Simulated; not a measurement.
The system is MgAl2C2.

```xyz
5
Lattice="3.3770 0.0000 0.0000 -1.6885 2.9246 0.0000 0.0000 0.0000 5.8170" Properties=species:S:1:pos:R:3 pbc="T T T"
Al    1.6885    0.9749    3.6222
Al    0.0000    1.9497    2.1948
Mg    0.0000    0.0000    0.0000
C     1.6885    0.9749    1.5438
C     0.0000    1.9497    4.2732
```

Base run:

```yaml
Program: an electronic-structure code
Functional: PBEsol
Potentials_or_basis: built-in PAW
Cutoff: 420 eV
Density_cutoff: 1680 eV
k_mesh: 7 × 7 × 4
Occupations: fermi-dirac, width 0.05 eV
Spin: no spin polarisation
```

Its results: band gap on the k mesh 1.58 eV, indirect (least direct gap 2.50 eV); pressure 0.6 GPa; largest force 3.044 eV/Å.

Task: After a change of settings the same cell gave: band gap on the k mesh 2.06 eV, indirect (least direct gap 3.01 eV); pressure 0.5 GPa; largest force 3.123 eV/Å. Which change was it?
A. functional from PBEsol to LDA
B. functional from PBEsol to BLYP
C. k mesh from 7 × 7 × 4 to 9 × 9 × 5; occupations from fermi-dirac, width 0.05 eV to gaussian, width 0.05 eV
D. functional from PBEsol to r2SCAN; cutoff from 420 eV to 500 eV; density cutoff from 1680 eV to 2000 eV

Result: D.

r2SCAN gives the wider gap, since meta-GGAs in the generalised Kohn-Sham scheme recover part of the derivative discontinuity.

Caveats: the PAW data sets come from PBE, with cores solved anew for the run's functional, which leaves a small shift of forces and pressure; forces of over 1 eV/Å show positions far from the minimum, so gaps and moduli don't describe the material at rest; the k mesh misses the band edges, so the gap on the mesh is wider than the one along the path (some runs).

Not every run made on this cell is shown here.

Wall-clock times with 5 atoms in the input: PBEsol band structure, 2.9 s on 2 threads; PBEsol single point, 2.9 s on one thread; BLYP band structure, 3 s on 2 threads; LDA band structure, 3.9 s on 2 threads; r2SCAN band structure, 7 s on 2 threads. They ran on Arm Neoverse V1 or Intel Xeon at 2.3 GHz. Launch command of the longest: `dft run input.yaml --threads 2 --pin off --max-ram 5632MiB --backend cpu --events-out ev --progress --plain --runs-dir out`. This isn't a like-for-like benchmark. The hosts were shared, and the program was a development build.
